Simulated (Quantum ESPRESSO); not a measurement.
# TiPbO3 (Pm-3m) in Quantum ESPRESSO: equation of state, part 2 of 2

Quantum ESPRESSO 7.5.

## 6. Single point, PBE, 12.76 Å³/atom

pw.in

```
&CONTROL
  calculation = 'scf'
  prefix = 'pwscf'
  outdir = './tmp'
  pseudo_dir = './pseudo'
  tprnfor = .true.
  tstress = .true.
  disk_io = 'nowf'
/
&SYSTEM
  ibrav = 0
  nat = 5
  ntyp = 3
  ecutwfc = 55
  ecutrho = 440
  nbnd = 31
  occupations = 'smearing'
  smearing = 'fd'
  degauss = 0.00367493
/
&ELECTRONS
  conv_thr = 1d-09
  electron_maxstep = 120
  mixing_beta = 0.5
/
ATOMIC_SPECIES
Pb   207.2000 Pb.pbe-dn-kjpaw_psl.0.2.2.UPF
Ti    47.8670 ti_pbe_v1.4.uspp.F.UPF
O     15.9990 O.pbe-n-kjpaw_psl.0.1.UPF
CELL_PARAMETERS angstrom
   3.9953348588    0.0000000000    0.0000000000
   0.0000000000    3.9953348588    0.0000000000
   0.0000000000    0.0000000000    3.9953348588
ATOMIC_POSITIONS crystal
Pb     0.0000000000    0.0000000000    0.0000000000
Ti     0.5000000000    0.5000000000    0.5000000000
O      0.0000000000    0.5000000000    0.5000000000
O      0.5000000000    0.5000000000    0.0000000000
O      0.5000000000    0.0000000000    0.5000000000
K_POINTS automatic
7 7 7 0 0 0
```

Potentials or basis: SSSP 1.3 efficiency PBE.

The run is started by

```bash
$ OMP_NUM_THREADS=1 pw.x -in pw.in > pw.out
```

pw.out:

```text
This program is part of the open-source Quantum ESPRESSO suite
     for quantum simulation of materials; please cite
         "P. Giannozzi et al., J. Phys.:Condens. Matter 21 395502 (2009);
         "P. Giannozzi et al., J. Phys.:Condens. Matter 29 465901 (2017);
         "P. Giannozzi et al., J. Chem. Phys. 152 154105 (2020);
     in publications or presentations arising from this work. More details at

     file Pb.pbe-dn-kjpaw_psl.0.2.2.UPF: wavefunction(s)  6S renormalized
     file O.pbe-n-kjpaw_psl.0.1.UPF: wavefunction(s)  2P renormalized
     Message from routine setup:
     using ibrav=0 with symmetry is DISCOURAGED, use correct ibrav instead

     G-vector sticks info
     --------------------
     sticks:   dense  smooth     PW     G-vecs:    dense   smooth      PW
     Sum        2001     997    293                67283    23703    3791

     Using Slab Decomposition

     bravais-lattice index     =            0
     lattice parameter (alat)  =       7.5501  a.u.
     unit-cell volume          =     430.3840 (a.u.)^3
[... 400 lines left out ...]
     estimated scf accuracy    <          6.1E-11 Ry
     smearing contrib. (-TS)   =      -0.00000000 Ry
     internal energy E=F+TS    =   -1115.21051608 Ry

     The total energy is F=E-TS. E is the sum of the following terms:
     one-electron contribution =     -78.86979625 Ry
     hartree contribution      =      70.37633925 Ry
     xc contribution           =     -84.63412523 Ry
     ewald contribution        =    -265.08536595 Ry
     one-center paw contrib.   =    -756.99756790 Ry

     convergence has been achieved in  15 iterations

     negative rho (up, down):  1.215E-03 0.000E+00

     Forces acting on atoms (cartesian axes, Ry/au):

     atom    1 type  1   force =     0.00000000    0.00000000    0.00000000
     atom    2 type  2   force =     0.00000000    0.00000000    0.00000000
     atom    3 type  3   force =     0.00000000    0.00000000    0.00000000
     atom    4 type  3   force =     0.00000000    0.00000000    0.00000000
     atom    5 type  3   force =     0.00000000    0.00000000    0.00000000

     Total force =     0.000000     Total SCF correction =     0.000000

     Computing stress (Cartesian axis) and pressure

     negative rho (up, down):  1.215E-03 0.000E+00
          total   stress  (Ry/bohr**3)                   (kbar)     P=      -37.41
  -0.00025431   0.00000000   0.00000000          -37.41        0.00        0.00
   0.00000000  -0.00025431   0.00000000            0.00      -37.41        0.00
   0.00000000   0.00000000  -0.00025431            0.00        0.00      -37.41

=------------------------------------------------------------------------------=
   JOB DONE.
=------------------------------------------------------------------------------=
```

Run time: 70 s. Hardware: 1 thread of Arm Neoverse V1, shared host; peak memory 0.3 GiB.

Results:

| Item | Value |
| --- | --- |
| Free energy | -15173.2120 eV |
| Pressure | -3.7 GPa |
| Band gap on the k mesh | 1.86 eV, indirect (least direct gap 1.87 eV) |

Caveat: spin-orbit coupling is left out, which as a rule narrows the gap of such compounds by several tenths of an eV; an odd mesh through Γ misses points on the zone boundary, where band edges often lie.

## 7. Single point, PBE, 13.01 Å³/atom

Edit pw.in of step 6 so:

```diff
@@ -30,5 +30,5 @@
 CELL_PARAMETERS angstrom
-   3.9953348588    0.0000000000    0.0000000000
-   0.0000000000    3.9953348588    0.0000000000
-   0.0000000000    0.0000000000    3.9953348588
+   4.0212793186    0.0000000000    0.0000000000
+   0.0000000000    4.0212793186    0.0000000000
+   0.0000000000    0.0000000000    4.0212793186
 ATOMIC_POSITIONS crystal
```

The run is started by

```bash
$ OMP_NUM_THREADS=1 pw.x -in pw.in > pw.out
```

Wall time 56 s (1 thread of Arm Neoverse V1, shared host); peak memory 0.31 GiB.

The run converged. Its results:

| Quantity | Value |
| --- | --- |
| Free energy | -15173.1732 eV |
| Pressure | -6.7 GPa |
| Band gap on the k mesh | 1.86 eV, indirect (least direct gap 1.87 eV) |

Caveat: spin-orbit coupling is left out, which as a rule narrows the gap of such compounds by several tenths of an eV; an odd mesh through Γ misses points on the zone boundary, where band edges often lie.

## 8. Single point, PBE, 13.26 Å³/atom

Edit pw.in of step 7 so:

```diff
@@ -30,5 +30,5 @@
 CELL_PARAMETERS angstrom
-   4.0212793186    0.0000000000    0.0000000000
-   0.0000000000    4.0212793186    0.0000000000
-   0.0000000000    0.0000000000    4.0212793186
+   4.0468932532    0.0000000000    0.0000000000
+   0.0000000000    4.0468932532    0.0000000000
+   0.0000000000    0.0000000000    4.0468932532
 ATOMIC_POSITIONS crystal
```

The run is started by

```bash
$ OMP_NUM_THREADS=1 pw.x -in pw.in > pw.out
```

It took 67 s on 1 thread of Arm Neoverse V1, shared host; peak memory 0.31 GiB.

The run converged. Its results:

| Property | Result |
| --- | --- |
| Free energy | -15173.1128 eV |
| Pressure | -9.2 GPa |
| Band gap on the k mesh | 1.87 eV, indirect (least direct gap 1.88 eV) |

Caveat: spin-orbit coupling is left out, which as a rule narrows the gap of such compounds by several tenths of an eV; an odd mesh through Γ misses points on the zone boundary, where band edges often lie.

## 9. Equation of state, PBE

Potentials or basis: SSSP 1.3 efficiency PBE.

This step only gathers the single runs of the series.

What came out:

```
Equilibrium volume                      : 12.49 Å³/atom
Bulk modulus                            : 173 GPa
Pressure derivative of the bulk modulus : 4.5
```

Energy against volume, from the lowest point:
| volume (Å³/atom) | energy (meV/atom) |
| --- | --- |
| 11.755 | 25.81 |
| 12.005 | 10.75 |
| 12.255 | 2.39 |
| 12.505 | 0.00 |
| 12.755 | 2.96 |
| 13.005 | 10.73 |
| 13.255 | 22.81 |

The run has no spin-orbit coupling, so splittings on Pb are missing.
